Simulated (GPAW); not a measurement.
Here is a GPAW 26.7.0 calculation.

Contents of run.py:

```python
import numpy as np
from ase import Atoms
from ase.dft.bandgap import bandgap
from ase.io import write
from gpaw import GPAW, PW
from gpaw.response.df import DielectricFunction

atoms = Atoms(['Pb', 'Pb', 'O', 'O'],
              cell=[[3.99, 0.0, 0.0],
                    [0.0, 3.99, 0.0],
                    [0.0, 0.0, 5.01]],
              scaled_positions=[[0.5, 0.0, 0.76],
                                [0.0, 0.5, 0.24],
                                [0.5, 0.5, 0.0],
                                [0.0, 0.0, 0.0]],
              pbc=True)

calc = GPAW(mode=PW(600),
            xc='LDA',
            kpts={'size': (6, 6, 5), 'gamma': True},
            occupations={'name': 'fermi-dirac', 'width': 0.001},
            nbands=33,
            convergence={'density': 1e-06},
            maxiter=150,
            txt='gpaw.txt')
atoms.calc = calc
energy = atoms.get_potential_energy()
calc.write('gs.gpw')
write('result.traj', atoms)
print(f'Energy: {energy:.6f} eV')
print('Fermi level:', round(calc.get_fermi_level(), 4), 'eV')
print(f'Gap: {bandgap(calc)[0]:.4f} eV, direct: {bandgap(calc, direct=True)[0]:.4f} eV')

for size in [(7, 7, 5), (9, 9, 8)]:
    name = 'x'.join(str(n) for n in size)
    dense = calc.fixed_density(kpts={'size': size, 'gamma': True},
                               nbands=66, convergence={'bands': 60, 'eigenstates': 1e-7},
                               update_fermi_level=True, txt=f'dense-{name}.txt')
    dense.write(f'{name}.gpw', mode='all')
    df = DielectricFunction(f'{name}.gpw', frequencies=np.array([0.0]), hilbert=False, eta=0.001,
                            ecut=80, nbands=60, intraband=False, txt=f'df-{name}.txt')
    for xc in ['RPA', 'LR0.3', 'LR0.2']:
        for direction in ['x', 'y', 'z', [0, 1, 1], [1, 0, 1], [1, 1, 0]]:
            e0, e = df.get_macroscopic_dielectric_constant(xc=xc, direction=direction)
            print(f'{name} {xc} {direction}: {e0:.4f} without, {e:.4f} with local fields')
```

Potentials or basis: the program's PAW data sets (release 1.2.1) made for this functional, pw.

Run with:

```bash
$ OMP_NUM_THREADS=1 python run.py
```

**Question.** What does it give for the electronic dielectric tensor (diagonal)?

**Answer.** 6.65, 6.65, 6.09.

**Question.** Predict the band gap on the k mesh.

**Answer.** 1.10 eV, indirect (least direct gap 2.07 eV).

Electronic dielectric tensor:
```
6.65 0.00 0.00
0.00 6.65 0.00
0.00 0.00 6.09
```

Caveat: the long-wavelength limit can be off by a per cent or two; spin-orbit coupling is left out, which as a rule narrows the gap of such compounds by several tenths of an eV; an odd mesh through Γ misses points on the zone boundary, where band edges often lie. A hybrid or GW would open this gap; LDA tends to underestimate it.

Cost: the GPAW run behind this (4 atoms in its input) took 10 min of wall time on one thread of Arm Neoverse V1. The host was shared, so the time is rough.
